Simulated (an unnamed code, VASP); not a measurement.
# One calculation of YbH3, two programs

```xyz
4
Lattice="0.0000 2.6050 2.6050 2.6050 0.0000 2.6050 2.6050 2.6050 0.0000" Properties=species:S:1:pos:R:3 pbc="T T T"
Yb    0.0000    0.0000    0.0000
H     3.9075    3.9075    3.9075
H     1.3025    1.3025    1.3025
H     2.6050    2.6050    2.6050
```

Alike in both runs: task relaxation of cell and atoms; functional PBE; k mesh 6 × 6 × 6; occupations gaussian, width 0.1 eV; no spin polarisation.

|  | VASP | unnamed code |
| --- | --- | --- |
| version | VASP 6.6.1 | unnamed code |
| potentials or method | VASP PAW PBE potentials, release 64 (Yb, H) | scalar-relativistic, plane waves, PAW |
| plane-wave cutoff (eV) | 600 | 420 |
| valence electrons in the cell | 27 | 27 |

|  | VASP | unnamed code | unnamed code less VASP |
| --- | --- | --- | --- |
| gap on the k mesh at the Fermi level, each at its own relaxed structure (eV) | none | none | - |
| relaxed volume (Å³/atom) | 8.20 | 8.20 | -0.002 |
| relaxed cell length with the largest relative difference (Å) | 3.593 | 3.593 | -0.0003 |
| energy change over the relaxation (meV/atom) | -11 | -11 | -0.1 |

A gap of «none» marks a metal or a gap that the smearing closes.

Caveats: without U or exact exchange the f levels are misplaced, which can close gaps and shift moments and volumes. The runs have no spin-orbit coupling, so splittings on Yb are missing. Spin polarisation is off, so any magnetic state and its effect on volume and gap are missing.

Run times:

|  | VASP | unnamed code |
| --- | --- | --- |
| wall time | not given | 3.3 s |
| run on | 1 core | 1 thread |
| processor | AMD EPYC 7R43 (Zen 3) | Intel Xeon 6975P-C (Granite Rapids) |
| launch command | `mpirun -np 1 vasp_std > vasp.out` | `dft run input.yaml --threads 1 --pin off --max-ram 2048MiB --backend cpu --events-out ev --progress --plain --runs-dir out` |

Each run was timed once on a shared host, so it is rough. The unnamed code's time covers its whole relaxation, of 5 steps. The unnamed code was a development build. These times show the scale of the cost.
